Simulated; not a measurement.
Below is a relaxed structure of ScAl. It was relaxed at this level from a Materials Project cell.

Theory: DFT PBE, scalar-relativistic, plane waves, PAW. Cutoff 420 eV, Γ-centred mesh, Gaussian smearing, no spin polarisation.

```
Sc Al
1.0
     3.37928    0.00000    0.00000
     0.00000    3.37928    0.00000
     0.00000    0.00000    3.37928
Sc Al
1 1
Direct
  0.50000 0.50000 0.50000
  0.00000 0.00000 0.00000
```

The zero of energy is the elements' standard structures at the same level; no fitted shifts are applied.

Question: What space group does it have?

Answer: Pm-3m (No. 221), the caesium chloride type. Conventional cell: a = 3.379 Å. Sc is surrounded by 8 Al at 2.93 Å and 6 Sc at 3.38 Å; Al has 8 Sc at 2.93 Å and 6 Al at 3.38 Å.

Question: How far does it lie from the elements in energy?

Answer: −0.45 eV/atom. Whether it is stable depends on the other phases of the system, which aren't compared here.

Question: Is it a metal?

Answer: Yes, bands cross the Fermi level on the 16×16×16 mesh.

The last run used a 16×16×16 mesh for its 2-atom cell and Gaussian smearing of 0.10 eV. A structure relaxed within its symmetry needn't be a true minimum.

Wall times with 2 atoms in the input, where recorded: PBE single point (2 runs), 0.73 to 1.9 s each; PBE cell relaxation, 12 s. They ran on one thread of Arm Neoverse V2. Each time covers all that its run computed. The hosts were shared with other jobs. The program was a development build.
